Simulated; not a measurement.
Calculated gradients around a point defect for CdSe with sulfur replacing Se

Defect: sulfur replacing Se, neutral cell, 32 atoms; a supercell of CdSe (wurtzite type, P6_3mc) built from a COD entry, with the ions relaxed around the defect (PBE).

Space group P3m1 (No. 156); a = 8.6000, c = 14.0400 Å, γ = 120.00°.

| site | Wyckoff | site symmetry | x | y | z |
| --- | --- | --- | --- | --- | --- |
| Cd1 | 1a | 3m. | 0.0000 | 0.0000 | 0.0097 |
| Cd2 | 1a | 3m. | 0.0000 | 0.0000 | 0.5032 |
| Cd3 | 3d | .m. | 0.9992 | 0.4996 | 0.0026 |
| Cd4 | 3d | .m. | 0.0015 | 0.5008 | 0.5012 |
| Cd9 | 3d | .m. | 0.1622 | 0.8378 | 0.2497 |
| Cd10 | 3d | .m. | 0.1664 | 0.8336 | 0.7540 |
| Cd15 | 1c | 3m. | 0.6667 | 0.3333 | 0.2525 |
| Cd16 | 1c | 3m. | 0.6667 | 0.3333 | 0.7502 |
| S | 1a | 3m. | 0.0000 | 0.0000 | 0.1908 |
| Se18 | 1a | 3m. | 0.0000 | 0.0000 | 0.6908 |
| Se19 | 3d | .m. | 0.0007 | 0.5004 | 0.1906 |
| Se20 | 3d | .m. | 0.0017 | 0.5008 | 0.6897 |
| Se25 | 3d | .m. | 0.1659 | 0.8341 | 0.4381 |
| Se26 | 3d | .m. | 0.1655 | 0.8345 | 0.9421 |
| Se31 | 1c | 3m. | 0.6667 | 0.3333 | 0.4406 |
| Se32 | 1c | 3m. | 0.6667 | 0.3333 | 0.9385 |

One atom of each set is listed.

Computed with an electronic-structure code: DFT, PBE, plane waves and PAW, scalar-relativistic, 420 eV cutoff, Γ-centred 3×3×2 k-points, Fermi–Dirac smearing 0.01 eV.

V_zz is the principal component of the electric field gradient with the largest magnitude, η = (V_xx − V_yy)/V_zz and C_Q = eQV_zz/h.

Moments used: Q(33S) = -69.40 mb. A dash for C_Q marks nuclei without such a moment.

The last gradient column comes from a run on the pure host: its own cell of 4 atoms at the same lattice, PBE, 9×9×5 k-points, ions relaxed with PBE. Small differences can come from the two k-meshes.

Question: List the sites by distance from the defect with their parameters.

Answer: The run is not spin-polarised.

```csv
site,atoms alike,distance (Å),to the next image (Å),V_zz (10²¹ V/m²),η,C_Q (MHz),V_zz (η) in the pure host
S,1,0.00,8.60,-0.18,0.00,0.305,Se 0.29 (0.00)
Cd1,1,2.54,8.97,-1.26,0.00,–,0.079 (0.00)
Cd9,3,2.55,6.67,-1.09,0.09,–,0.079 (0.00)
Se25,3,4.26,7.44,1.12,0.19,–,0.29 (0.00)
Se26,3,4.27,7.45,1.31,0.55,–,0.29 (0.00)
Se19,3,4.30,4.30,1.74,0.66,–,0.29 (0.00)
Cd2,1,4.39,9.65,-0.20,0.00,–,0.079 (0.00)
Cd15,1,5.04,5.04,0.17,0.00,–,0.079 (0.00)
Cd3,3,5.05,5.05,0.39,0.06,–,0.079 (0.00)
Cd16,1,7.93,7.93,0.67,0.00,–,0.079 (0.00)
Se20,3,8.22,8.22,0.73,0.01,–,0.29 (0.00)
```

The nearest sites are listed, then the nearest (where missing) and the farthest of each element: 11 of 16 sites, with |V_zz| up to 0.73 on the others.

Against the pure host, among the host's own atoms, the gradient tensor moves most on Se19 at 4.30 Å, by 1.88 along its most changed direction (V_zz from 0.29 to 1.74, now along another axis); on Se20, the farthest listed (8.22 Å), it moves by 0.48. On Cd9 and Se19 the largest value lies along another axis than in the host, so the two V_zz can't be compared directly. On Cd1 and Cd2 the defect's part outweighs the host's, and V_zz turns sign along the same axis.

The impurity has 4 Cd at 2.54–2.55 Å.

The defect repeats with the cell of 32 atoms, so it feels its images. Se19, Cd15, Cd3, Cd16 and Se20 lie about as near to a second image as to the first, so V_zz and η there (zeros too) aren't those beside a lone defect. The relaxation keeps the site symmetry 3m of the start, so the impurity can move only along its axis; a start off the site could end lower. Without spin–orbit coupling (the program notes it for Cd) the gradients can shift by some per cent, and by up to a factor of two as the program warns. With a gap of 0.7 eV on this mesh, small gradients can still move by 0.1 × 10²¹ V/m² or more as the k-mesh gets denser.

The relaxation (4 steps) took 4.3 min of wall time (17 min of CPU time) and 5.5 GiB at its peak, on 4 threads of Arm Neoverse V1 (aarch64; 8 cores open to the job, memory cap 8.0 GiB, no GPU), a shared host with a load of 0.3 a core.
